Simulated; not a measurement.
FeSb:

```
Sb Fe
1.0
     4.06000    0.00000    0.00000
    -2.03000    3.51606    0.00000
     0.00000    0.00000    5.13000
Sb Fe
2 2
Direct
  0.66667 0.33333 0.75000
  0.33333 0.66667 0.25000
  0.00000 0.00000 0.50000
  0.00000 0.00000 0.00000
```

Alike in all runs: program unnamed; functional PBE; potentials or basis built-in PAW; cutoff 420 eV (not typed: the program's choice for these potentials); k mesh 8 × 8 × 5; occupations fermi-dirac, width 0.05 eV.

Starts and where they ended:

```csv
start,free energy over the lowest (meV/atom),net moment (μB),site or absolute moments (μB),gap
"collinear spin, ferromagnetic start of up to 3 μB",0.0,2.97,Sb -0.07; Fe +1.61,none (metal or under the smearing width)
no spin polarisation,88.1,-,-,none (metal or under the smearing width)
"collinear spin, random start of up to 2.15 μB",0.0,2.97,Sb -0.07; Fe +1.61,none (metal or under the smearing width)
"collinear spin, antiferromagnetic start of up to 3 μB",0.0,2.97,Sb -0.07; Fe +1.61,none (metal or under the smearing width)
"collinear spin, ferrimagnetic start of up to 3 μB",0.0,2.97,Sb -0.07; Fe +1.61,none (metal or under the smearing width)
```

Allowing spin polarisation gains 88 meV/atom. A still lower state may exist.

Caveats: the starting moments weren't kept (some runs).

Run times: 5 timed runs behind this (PBE single point; inputs of 4 atoms) took 4.8 to 36 s of wall time each (median 28 s), on 2 threads of AMD EPYC 7571. Launch command: `dft run input.yaml --threads 2 --pin off --max-ram 5632MiB --backend cpu --events-out ev --progress --plain --runs-dir out`. The hosts were shared, so the times are rough. The program was a development build.
